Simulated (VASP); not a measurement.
# MgCu2 (Fd-3m) in VASP: elastic constants with LDA

Aim: the elastic constants of MgCu2 with LDA.

Everything below comes from runs of VASP 6.6.1. Logs are shortened: lines on timing, memory, paths and dates and some standing lists are left out, and cuts for length are marked.

### Step 1. The structure

The structure is cubic, space group Fd-3m (No. 227). Conventional cell: a = 6.833 Å, b = 6.833 Å, c = 6.833 Å, α = 90.00°, β = 90.00°, γ = 90.00°. Mg (site symmetry -43m) is surrounded by 12 Cu at 2.83 Å and 4 Mg at 2.96 Å. Around Cu (site symmetry -3m) lie 6 Cu at 2.42 Å.

### Step 2. Elastic constants, LDA

The input, POSCAR:

```
MgCu2
1.0
    0.0000000000      3.4164680595      3.4164680595
    3.4164680595      0.0000000000      3.4164680595
    3.4164680595      3.4164680595      0.0000000000
  Mg              Cu
     2     4
Direct
     0.0000000000000000    0.0000000000000000    0.0000000000000000
     0.2500000000000000    0.2500000000000000    0.2500000000000000
     0.6250000000000000    0.6250000000000000    0.6250000000000000
     0.1250000000000000    0.6250000000000000    0.6250000000000000
     0.6250000000000000    0.6250000000000000    0.1250000000000000
     0.6250000000000000    0.1250000000000000    0.6250000000000000
```

The input, INCAR.step1:

```
PREC     = Accurate       # precision mode
ENCUT    = 600            # plane-wave cutoff, eV
EDIFF    = 1E-8           # SCF threshold, eV
ISMEAR   = 1              # smearing method
SIGMA    = 0.2            # smearing width, eV
LREAL    = False          # projectors in reciprocal space
LASPH    = True           # aspherical terms in the spheres
NELM     = 80             # most SCF steps
ALGO     = Normal         # electronic algorithm
ISIF     = 3              # what is computed and relaxed
LWAVE    = False          # write WAVECAR
LCHARG   = False          # write CHGCAR
GGA      = CA             # functional
KPAR     = 2            
IBRION   = 2              # ionic algorithm
NSW      = 40             # ionic steps
EDIFFG   = -0.002         # ionic threshold
```

The input, INCAR.step2:

```
PREC     = Accurate       # precision mode
ENCUT    = 600            # plane-wave cutoff, eV
EDIFF    = 1E-8           # SCF threshold, eV
ISMEAR   = 1              # smearing method
SIGMA    = 0.2            # smearing width, eV
LREAL    = False          # projectors in reciprocal space
LASPH    = True           # aspherical terms in the spheres
NELM     = 80             # most SCF steps
ALGO     = Normal         # electronic algorithm
ISIF     = 3              # what is computed and relaxed
LWAVE    = False          # write WAVECAR
LCHARG   = False          # write CHGCAR
GGA      = CA             # functional
KPAR     = 2            
IBRION   = 6              # ionic algorithm
NFREE    = 2            
POTIM    = 0.015          # step
NSW      = 1              # ionic steps
```

The input, KPOINTS:

```
regular mesh
0
Gamma
  12 12 12
```

Potentials or basis: VASP PAW LDA potentials, release 64 (Mg, Cu).

The run is started by

```console
$ cat potpaw_LDA.64/Mg/POTCAR potpaw_LDA.64/Cu/POTCAR > POTCAR
$ cp INCAR.step1 INCAR
$ mpirun -np 2 vasp_std > vasp.out
$ cp CONTCAR POSCAR
$ cp INCAR.step2 INCAR
$ mpirun -np 2 vasp_std > vasp.out
```

OUTCAR:

```text
PREC = Accurate
   ENCUT = 600
   EDIFF = 1E-8
   ISMEAR = 1
   LREAL = False
   LASPH = True
   NELM = 80
   ISIF = 3
   GGA = CA
   IBRION = 6
   NFREE = 2
   POTIM = 0.015
   NSW = 1

 ion  position               nearest neighbor table
   1  0.000  0.000  0.000-   3 2.83   5 2.83   3 2.83   5 2.83   3 2.83   6 2.83   4 2.83   4 2.83
                             6 2.83   4 2.83   5 2.83   6 2.83   2 2.96   2 2.96   2 2.96   2 2.96
   2  0.250  0.250  0.250-   3 2.83   3 2.83   5 2.83   3 2.83   5 2.83   6 2.83   5 2.83   4 2.83
                             6 2.83   4 2.83   4 2.83   6 2.83   1 2.96   1 2.96   1 2.96   1 2.96
   3  0.625  0.625  0.625-   4 2.42   5 2.42   6 2.42   5 2.42   6 2.42   4 2.42   1 2.83   2 2.83
                             1 2.83   2 2.83   1 2.83   2 2.83
   4  0.125  0.625  0.625-   3 2.42   5 2.42   6 2.42   3 2.42   5 2.42   6 2.42   2 2.83   1 2.83
                             1 2.83   2 2.83   2 2.83   1 2.83
   5  0.625  0.625  0.125-   3 2.42   3 2.42   4 2.42   6 2.42   6 2.42   4 2.42   1 2.83   2 2.83
                             1 2.83   2 2.83   1 2.83   2 2.83
   6  0.625  0.125  0.625-   3 2.42   5 2.42   3 2.42   4 2.42   5 2.42   4 2.42   2 2.83   1 2.83
                             2 2.83   2 2.83   1 2.83   1 2.83

  LATTYP: Found a face centered cubic cell.
 ALAT       =     6.8329361190

  Lattice vectors:

 A1 = (   0.0000000000,   3.4164680595,   3.4164680595)
 A2 = (   3.4164680595,   0.0000000000,   3.4164680595)
 A3 = (   3.4164680595,   3.4164680595,   0.0000000000)

Analysis of symmetry for initial positions (statically):
=====================================================================
 Subroutine PRICEL returns:
 Original cell was already a primitive cell.

 Routine SETGRP: Setting up the symmetry group for a
 face centered cubic supercell.

 Subroutine GETGRP returns: Found 48 space group operations
 (whereof 24 operations were pure point group operations)
[... 1146 lines left out ...]
  --------------------------------------------------------------------------------------
  -------------------------------------------------------------------------------------
  Total        0.0103057      0.0094848      0.0094848      0.0011462      0.0000534      0.0011461
  in kB        0.2070264      0.1905356      0.1905356      0.0230246      0.0010731      0.0230241
  external PRESSURE =       0.1960326 kB  Pullay stress =       0.0000000 kB
[... 21 lines left out ...]
  FREE ENERGIE OF THE ION-ELECTRON SYSTEM (eV)
  ---------------------------------------------------
  free  energy   TOTEN  =       -23.6585761028 eV

  energy  without entropy=      -23.6612855814  energy(sigma->0) =      -23.65947926

 INTERNAL STRAIN TENSORS FROM STRAINED CELLS
 ============================================

 INTERNAL STRAIN TENSOR FOR ION    1 for displacements in x,y,z  (eV/Angst):
          X           Y           Z          XY          YZ          ZX
  --------------------------------------------------------------------------------
  x     0.00000    -0.00000    -0.00000     0.00000     1.55759     0.00000
  y    -0.00000     0.00000    -0.00000    -0.00000    -0.00000     1.55796
  z     0.00000    -0.00000    -0.00000     1.55801    -0.00000     0.00000

 INTERNAL STRAIN TENSORS FROM DISPLACED ATOMS
 ============================================

 INTERNAL STRAIN TENSOR FOR ION    1 for displacements in x,y,z  (eV/Angst):
          X           Y           Z          XY          YZ          ZX
  --------------------------------------------------------------------------------
  x    -0.00000     0.00000     0.00000     0.00000     1.54385     0.00000
  y     0.00000     0.00000     0.00000     0.00000     0.00000     1.54385
  z     0.00000     0.00000    -0.00000     1.54385     0.00000     0.00000

 INTERNAL STRAIN TENSOR FOR ION    6 for displacements in x,y,z  (eV/Angst):
          X           Y           Z          XY          YZ          ZX
  --------------------------------------------------------------------------------
  x     0.00000     0.00000     0.00000     0.00000     0.00000    -0.00000
  y     0.00000    -0.00000     0.00000    -0.00000     0.00000     0.00000
  z     0.00000     0.00000     0.00000     0.00000     0.00000     0.00000

 Eigenvectors and eigenvalues of the dynamical matrix
 ----------------------------------------------------

   1 f  =    9.976220 THz    62.682436 2PiTHz  332.770864 cm-1    41.258310 meV
             X         Y         Z           dx          dy          dz
      0.000000  0.000000  0.000000     0.000000   -0.000000   -0.000000
      1.708234  1.708234  1.708234     0.000000   -0.000000   -0.000000
      4.270585  4.270585  4.270585     0.288675    0.288675    0.288675
      4.270585  2.562351  2.562351     0.288675   -0.288675   -0.288675
      2.562351  2.562351  4.270585    -0.288675   -0.288675    0.288675
      2.562351  4.270585  2.562351    -0.288675    0.288675   -0.288675
[... 145 lines left out ...]
  18 f/i=    0.009922 THz     0.062340 2PiTHz    0.330956 cm-1     0.041033 meV
             X         Y         Z           dx          dy          dz
      0.000000  0.000000  0.000000     0.137192    0.009282    0.249051
      1.708234  1.708234  1.708234     0.137192    0.009282    0.249051
      4.270585  4.270585  4.270585     0.220736    0.014923    0.400722
      4.270585  2.562351  2.562351     0.220753    0.014932    0.400731
      2.562351  2.562351  4.270585     0.220753    0.014939    0.400731
      2.562351  4.270585  2.562351     0.220737    0.014948    0.400722

--------------------------------------------------------------------------------------------------------

 ELASTIC MODULI CONTR FROM IONIC RELAXATION (kBar)
 Direction    XX          YY          ZZ          XY          YZ          ZX
 --------------------------------------------------------------------------------
 XX          -0.0000      0.0000      0.0000     -0.0000      0.0000     -0.0000
 YY           0.0000     -0.0000      0.0000     -0.0000     -0.0000     -0.0000
 ZZ           0.0000      0.0000     -0.0000      0.0000     -0.0000     -0.0000
 XY          -0.0000     -0.0000      0.0000    -16.8712     -0.0000      0.0000
 YZ           0.0000     -0.0000     -0.0000     -0.0000    -16.8712     -0.0000
 ZX          -0.0000     -0.0000     -0.0000      0.0000     -0.0000    -16.8712
 --------------------------------------------------------------------------------

 TOTAL ELASTIC MODULI (kBar)
 Direction    XX          YY          ZZ          XY          YZ          ZX
 --------------------------------------------------------------------------------
 XX        1645.5679    913.4588    913.4588      0.0000      0.0000     -0.0000
 YY         913.4588   1645.5679    913.4588     -0.0000     -0.0000     -0.0000
 ZZ         913.4588    913.4588   1645.5679      0.0000     -0.0000      0.0000
 XY           0.0000     -0.0000      0.0000    657.8258     -0.0000      0.0000
 YZ           0.0000     -0.0000     -0.0000     -0.0000    657.8258     -0.0000
 ZX          -0.0000     -0.0000      0.0000      0.0000     -0.0000    657.8258
 --------------------------------------------------------------------------------
```

OUTCAR.step1:

```text
PREC = Accurate
   ENCUT = 600
   EDIFF = 1E-8
   ISMEAR = 1
   LREAL = False
   LASPH = True
   NELM = 80
   ISIF = 3
[... 992 lines left out ...]
      2.56235      2.56235      4.27059         0.000000     -0.000000     -0.000000
      2.56235      4.27059      2.56235         0.000000     -0.000000     -0.000000
 -----------------------------------------------------------------------------------
    total drift:                                0.000000      0.000000      0.000000

  FREE ENERGIE OF THE ION-ELECTRON SYSTEM (eV)
  ---------------------------------------------------
  free  energy   TOTEN  =       -23.6594226642 eV

  energy  without entropy=      -23.6621348437  energy(sigma->0) =      -23.66032672

 reached required accuracy - stopping structural energy minimisation
```

OSZICAR.step1:

```text
N       E                     dE             d eps       ncg     rms          rms(c)
DAV:   1     0.382001328517E+03    0.38200E+03   -0.23294E+04  4040   0.289E+03
DAV:   2     0.705079663554E+01   -0.37495E+03   -0.36754E+03  4032   0.451E+02
DAV:   3    -0.276042493003E+02   -0.34655E+02   -0.30922E+02  4452   0.196E+02
DAV:   4    -0.288145499735E+02   -0.12103E+01   -0.11830E+01  5988   0.425E+01
DAV:   5    -0.288312196811E+02   -0.16670E-01   -0.16651E-01  6068   0.446E+00    0.206E+01
DAV:   6    -0.291834707372E+02   -0.35225E+00   -0.99034E+01  4728   0.219E+02    0.140E+01
DAV:   7    -0.237881708338E+02    0.53953E+01   -0.22809E+01  5080   0.105E+02    0.159E+00
DAV:   8    -0.239620662054E+02   -0.17390E+00   -0.43287E+00  6220   0.355E+01    0.432E+00
DAV:   9    -0.236623201509E+02    0.29975E+00   -0.11464E+00  5224   0.225E+01    0.631E-01
DAV:  10    -0.236602424318E+02    0.20777E-02   -0.53597E-02  6036   0.279E+00    0.207E-01
DAV:  11    -0.236594715658E+02    0.77087E-03   -0.60215E-03  6388   0.147E+00    0.663E-02
DAV:  12    -0.236594256286E+02    0.45937E-04   -0.49947E-04  5720   0.391E-01    0.169E-02
DAV:  13    -0.236594226101E+02    0.30185E-05   -0.25861E-05  6288   0.776E-02    0.202E-03
DAV:  14    -0.236594226772E+02   -0.67134E-07   -0.10058E-06  4696   0.114E-02    0.104E-03
DAV:  15    -0.236594226643E+02    0.12912E-07   -0.78379E-08  5116   0.507E-03    0.226E-04
DAV:  16    -0.236594226642E+02    0.70031E-10   -0.70516E-09  2676   0.141E-03
   1 F= -.23659423E+02 E0= -.23660327E+02  d E =-.236594E+02
```

Run time: 1.7 h. Hardware: 2 MPI ranks of Intel Xeon 6975P-C (Granite Rapids), shared host; peak memory 1.6 GiB.

What came out:

| Quantity | Value |
| --- | --- |
| Elastic constants C11, C12, C44 | 165, 91, 66 GPa |
| Voigt bulk modulus | 116 GPa |
| Highest phonon frequency at Γ, LO-TO splitting left out | 333 cm⁻¹ |

Phonon frequencies in cm⁻¹ (negative: imaginary):
```csv
q point,frequencies
"(0.000, 0.000, 0.000)",0 0 0 110 110 110 174 174 174 178 178 237 237 237 252 252 252 333
```

Elastic tensor in Voigt notation (GPa, in the Cartesian axes of the cell as first typed):
```
165  91  91   0   0   0
 91 165  91   0   0   0
 91  91 165   0   0   0
  0   0   0  66   0   0
  0   0   0   0  66   0
  0   0   0   0   0  66
```

Clamped-ion elastic tensor (GPa):
```
165  91  91   0   0   0
 91 165  91   0   0   0
 91  91 165   0   0   0
  0   0   0  67   0   0
  0   0   0   0  67   0
  0   0   0   0   0  67
```
